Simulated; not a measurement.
A plane-wave DFT run (scalar-relativistic PAW potentials unless the input names others): input and command.

```yaml
crystal:
  lattice:
    - [3.9478414218, 0.0, 0.0]
    - [-1.9739207109, 3.4189309614, 0.0]
    - [0.0, 0.0, 6.5118808529]
  atoms:
    - { symbol: Ga, position: [0.3333333333, 0.6666666667, 1.0000728648] }
    - { symbol: Ga, position: [0.6666666667, 0.3333333333, 0.5000728648] }
    - { symbol: As, position: [0.3333333333, 0.6666666667, 0.3739271352] }
    - { symbol: As, position: [0.6666666667, 0.3333333333, 0.8739271352] }
basis:
  ecutwfc: 420
kpoints:
  mp_grid: { grid: [12, 12, 6] }
hamiltonian:
  xc: lda
scf:
  occupations: { method: cold, width: 0.3 }
output:
  forces: true
  eigenvalues: true
  stress: true
```

```bash
dft run input.yaml --threads 1 --pin off --max-ram 3072MiB --backend cpu --events-out ev --progress --plain --runs-dir out
```

Abridged log:
```
Basis set: ecut = 420 eV, 1761 PW (Γ)
Bands: 34, of which v1, the nominal top of the filled ones, is band 28 counted from 1 (27 counted from 0)
Symmetry: 12 space group operations
k-points: 76 of 864 (time reversal used)
SCF iter   1: F=—  HF=-16962.521499 eV  |F-HF|=—  |Δ(HF+E_count)|=         —  Δρ=4.90e-3  dr2=1.29e-2  ethr=1.77e-3  ⟨swp⟩=5.1  Hψ=8919  notcnv=0
SCF iter   2: F=—  HF=-16962.517400 eV  |F-HF|=—  |Δ(HF+E_count)|=   5.46e-3  S|Δr|=   3.01e-3  Δρ=2.95e-3  dr2=4.54e-3  ethr=2.30e-5  ⟨swp⟩=2.7  Hψ=5213  notcnv=0
SCF iter   3: F=—  HF=-16962.517829 eV  |F-HF|=—  |Δ(HF+E_count)|=   7.92e-4  S|Δr|=   2.73e-3  Δρ=6.33e-4  dr2=4.01e-4  ethr=8.10e-6  ⟨swp⟩=2.6  Hψ=3931  notcnv=0
SCF iter   4: F=—  HF=-16962.518237 eV  |F-HF|=—  |Δ(HF+E_count)|=   6.73e-5  S|Δr|=   1.07e-3  Δρ=2.11e-4  dr2=4.73e-5  ethr=7.16e-7  ⟨swp⟩=2.0  Hψ=3873  notcnv=0
SCF iter   5: F=—  HF=-16962.518182 eV  |F-HF|=—  |Δ(HF+E_count)|=   3.31e-5  S|Δr|=   5.80e-5  Δρ=1.64e-4  dr2=2.19e-5  ethr=8.45e-8  ⟨swp⟩=2.9  Hψ=5409  notcnv=0
SCF iter   6: F=—  HF=-16962.518199 eV  |F-HF|=—  |Δ(HF+E_count)|=   2.34e-6  S|Δr|=   3.35e-5  Δρ=4.19e-5  dr2=2.66e-6  ethr=3.91e-8  ⟨swp⟩=2.0  Hψ=3706  notcnv=0
SCF iter   7: F=—  HF=-16962.518186 eV  |F-HF|=—  |Δ(HF+E_count)|=   1.92e-6  S|Δr|=   3.06e-5  Δρ=2.97e-5  dr2=4.43e-7  ethr=4.76e-9  ⟨swp⟩=2.0  Hψ=4633  notcnv=0
SCF iter   8: F=-16962.518191 eV  HF=-16962.518191 eV  |F-HF|=7.12e-9  |Δ(HF+E_count)|=   4.73e-7  S|Δr|=   1.28e-5  Δρ=4.67e-6  dr2=2.55e-8  ethr=1.79e-10  ⟨swp⟩=8.0  Hψ=11217  notcnv=0
Mixer restart at iter 8: flushing history
SCF iter   9: F=—  HF=-16962.549751 eV  |F-HF|=—  |Δ(HF+E_count)|=         —  Δρ=6.02e-5  dr2=2.54e-6  ethr=4.56e-11  ⟨swp⟩=2.0  Hψ=3880  notcnv=0
SCF iter  10: F=—  HF=-16962.549750 eV  |F-HF|=—  |Δ(HF+E_count)|=   2.13e-7  S|Δr|=   2.14e-8  Δρ=1.70e-5  dr2=2.26e-7  ethr=4.56e-11  ⟨swp⟩=3.0  Hψ=6734  notcnv=0
SCF iter  11: F=—  HF=-16962.549750 eV  |F-HF|=—  |Δ(HF+E_count)|=   8.62e-8  S|Δr|=   8.98e-9  Δρ=1.02e-5  dr2=1.33e-7  ethr=4.56e-11  ⟨swp⟩=6.0  Hψ=11396  notcnv=0
SCF iter  12: F=-16962.549750 eV  HF=-16962.549750 eV  |F-HF|=6.65e-9  |Δ(HF+E_count)|=   1.03e-7  S|Δr|=   2.55e-9  Δρ=3.98e-6  dr2=2.99e-8  ethr=4.56e-11  ⟨swp⟩=4.1  Hψ=9308  notcnv=0
SCF 1 converged in 12 iterations: F = -16962.549750 eV  dr2 = 2.99e-8
SCF converged after 12 iterations
Stability not checked: this state was not tested for a lower state beside it, because cold or Methfessel-Paxton smearing, or corrected tetrahedra, fill the levels in a way that the test cannot read (fill_not_monotonic; see scf.lower_state_search)
Free energy (F): -16962.549750 eV
F+E_penalty+E_count: -16962.549751 eV  (lagrangian_ev)
Harris-Foulkes:  -16962.549750 eV  (|F-HF|=6.65e-9)
Internal energy: -16962.549750 eV  (E = F + TS)
E sigma→0 (E₀):  -16962.549750 eV
Fermi energy:    8.658341 eV
Smearing:        width narrowed from 0.3000 eV (input) to 0.0796 eV after iteration 8, whose occupations did not sum to the number of electrons (Fermi level in a gap)
Step filling:    the computed levels leave a gap of 0.4954 eV = 6.2 smearing widths at the electron count; against every level under it full and every level over it empty, smearing changes F+E_penalty+E_count by +1.49e-8 meV and its σ→0 estimate by -3.11e-6 meV
--- Forces (eV/Å), atoms counted from 1 ---
  atom   1  Ga     0.00000000     0.00000000     0.00008566
  atom   2  Ga     0.00000000     0.00000000     0.00008566
  atom   3  As     0.00000000     0.00000000    -0.00008360
  atom   4  As     0.00000000     0.00000000    -0.00008360
--- Stress (GPa, compression-positive) ---
        0.000511       0.000000       0.000000
        0.000000       0.000511       0.000000
        0.000000       0.000000      -0.000292
  P = ⅓ Tr σ = 0.0002 GPa (0.002 kbar)
```

Apart from outputs, empty bands and the relaxation, which only the reference makes, the input differs from a reference run on usual settings in scf.occupations.method: "fixed" → "cold"; scf.occupations.width: not typed → 0.3. The reference, at the same geometry, ended its own course with pressure 0.00 GPa, largest force 0.000 eV/Å, gap on the mesh 0.50 eV. This run converged in 12 SCF iterations with an energy at zero smearing within 0.01 meV/atom of the reference's, pressure 0.00 GPa, largest force 0.000 eV/Å, gap on the mesh 0.50 eV. Its smearing width is looser than usual, yet energy, pressure and forces hardly moved.

The run took 34 s on 1 thread of Arm Neoverse V1, with other jobs on the host, peak memory 0.41 GiB.